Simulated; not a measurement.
# Property card for NbAgO3

These are results of DFT r2SCAN, scalar-relativistic, plane waves, PAW, not measurements.

Plane waves to 500 eV, a k mesh through Γ of 8×8×8 on the computed 5-atom cell and Gaussian smearing (0.02 eV); no spin polarisation.

The structure is relaxed at this level of theory with its symmetry kept. Whether it is the stable form of this composition wasn't checked.

```yaml
crystal:
  lattice:
    - [3.96096, 0.00000, 0.00000]
    - [0.00000, 3.96096, 0.00000]
    - [0.00000, 0.00000, 3.96096]
  atoms:
    - { symbol: Nb, position: [0.00000, 0.00000, 0.00000] }
    - { symbol: Ag, position: [0.50000, 0.50000, 0.50000] }
    - { symbol: O, position: [0.50000, 0.00000, 0.00000] }
    - { symbol: O, position: [0.00000, 0.50000, 0.00000] }
    - { symbol: O, position: [0.00000, 0.00000, 0.50000] }
```

```
Space group                                                                                                                                 : Pm-3m (No. 221)
Volume per atom                                                                                                                             : 12.43 Å³
Formation energy from the elements' standard states (uncorrected)                                                                           : -2.050 eV/atom
Generalised Kohn–Sham band gap                                                                                                              : 1.81 eV, indirect from M to X
Löwdin character of the top 1 eV of the valence band                                                                                        : O 2p 49 %, Ag 4d 48 %
Löwdin character of the lowest 1 eV of the conduction band                                                                                  : Nb 4d 83 %, O 2p 10 %
Electron masses at the edge by Cartesian direction of the standard setting (m_e; degenerate bands sorted by energy; no spin-orbit coupling) : x: 0.28; y: 0.28; z: 6.6
Hole masses at the edge by Cartesian direction of the standard setting (m_e; degenerate bands sorted by energy; no spin-orbit coupling)     : x: 3.3; y: 1.2; z: 1.2
Bulk modulus                                                                                                                                : 212 GPa
Its pressure derivative                                                                                                                     : 4.5
Bader charges (e)                                                                                                                           : Nb (1 in the cell) 2.92, Ag (1 in the cell) 0.74, O (3 in the cell) -1.22
```

Symmetry holds off the tilts and polar distortions that many cubic perovskites undergo.

Cost: 8 runs of about 2.7 core-minutes in all, on AMD EPYC 7R43 (Zen 3) (shared hosts).